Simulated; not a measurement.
Magnetic order of Li2MnO3 at several levels

```
CELL_PARAMETERS angstrom
2.45830 -4.25325 0.00000
2.45830 4.25325 0.00000
-1.66271 0.00000 4.72785
ATOMIC_POSITIONS crystal
Li 0.50000 0.50000 0.00000
Li 0.00000 0.00000 0.50000
Li 0.33830 0.66170 0.50000
Li 0.66170 0.33830 0.50000
Mn 0.83390 0.16610 0.00000
Mn 0.16610 0.83390 0.00000
O 0.21900 0.21900 0.22600
O 0.78100 0.78100 0.77400
O 0.92950 0.57710 0.22310
O 0.42290 0.07050 0.77690
O 0.07050 0.42290 0.77690
O 0.57710 0.92950 0.22310
```

The same starts (parallel, antiparallel patterns that fit this cell, and no moments) were run with plane-wave PAW DFT (atoms fixed, collinear spin, no spin-orbit coupling; 5×5×5 Γ-centred mesh, fermi-dirac occupations of width 0.050 eV) at these levels: r2SCAN, 500 eV; r2SCAN with U_eff = 2.7 eV on Mn d (all-electron-ortho-atomic projectors), 500 eV.

Problem. How do order, exchange and moments depend on the level?

Solution. The runs give, at zero smearing:

```json
{"level": "r2SCAN", "lowest state": "parallel moments", "mean moment on Mn (μB)": "2.52", "parallel less best compensated antiparallel (meV per Mn)": "-0", "gain over no moments (meV per Mn)": "2286"}
{"level": "r2SCAN + U", "lowest state": "parallel moments", "mean moment on Mn (μB)": "2.70", "parallel less best compensated antiparallel (meV per Mn)": "-10", "gain over no moments (meV per Mn)": "3395"}
```

Site moments are taken in small spheres that don't touch (radius about 0.4 of the atom's shortest bond), so those of the magnetic atoms read low. Only r2SCAN + U resolves the two orders, and it favours parallel moments: the difference runs from -10 to -0 meV per Mn. The moment grows from 2.52 μB under r2SCAN to 2.70 μB under r2SCAN + U.

The cell is that of a Crystallography Open Database entry, unchanged.

Caveats: only orders that fit this cell were tried, so the true order may need a larger cell or canted moments; atoms and cell are held at the entry's values; differences under about 5 meV per magnetic atom weren't tested against a denser mesh or another U, and are taken as unresolved; the U is a value in common use, not computed for this crystal; the state without moments isn't the paramagnet, so the last column is no ordering energy, and a U inflates it.
